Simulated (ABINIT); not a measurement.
A run of ABINIT 10.8.3 (patched build) is set up as follows.

The input run.abi:

```
# Pseudopotentials
pp_dirpath "./"
pseudos "Tl.GGA_PBE-JTH.xml, Cl.GGA_PBE-JTH.xml"

# Structure
acell 3*1.0
rprim
     7.2452099618     0.0000000000     0.0000000000
     0.0000000000     7.2452099618     0.0000000000
     0.0000000000     0.0000000000     7.2452099618
ntypat 2
znucl 81 17
natom 2
typat 1 2
xcart
     0.0000000000     0.0000000000     0.0000000000
     3.6226049809     3.6226049809     3.6226049809

# Plane-wave basis
ecut 30.0
pawecutdg 52.0

# k points
kptopt 1
ngkpt 3 3 3
nshiftk 1
shiftk 0.0 0.0 0.0

# Exchange and correlation
ixc -497498
usekden 1
pawxcdev 0

# Bands and occupations
nband 14
occopt 3
tsmear 0.05 eV

# SCF cycle
nstep 100
tolvrs 1.0e-7

# Output
iomode 3
prtwf 0
prtden 0
prteig 0
prtebands 0
```

Potentials or basis: JTH PAW PBE v2.0.

Launch:

```sh
$ abinit run.abi > log 2>&1
```

Question: Predict the band gap on the k mesh.

Answer: 4.38 eV, direct.

Question: Predict the pressure.

Answer: -0.1 GPa.

Caveat: the k mesh is coarse (spacing up to 0.55 Å⁻¹), so the values aren't converged; the PAW data sets were made with another functional, which shifts forces and pressure a little; spin-orbit coupling is left out, which as a rule narrows the gap of such compounds by several tenths of an eV; an odd mesh through Γ misses points on the zone boundary, where band edges often lie.

The r2SCAN single point behind this (2 atoms in its input) took 34 s (wall time) on one thread of Arm Neoverse V1. The host was shared with other jobs.
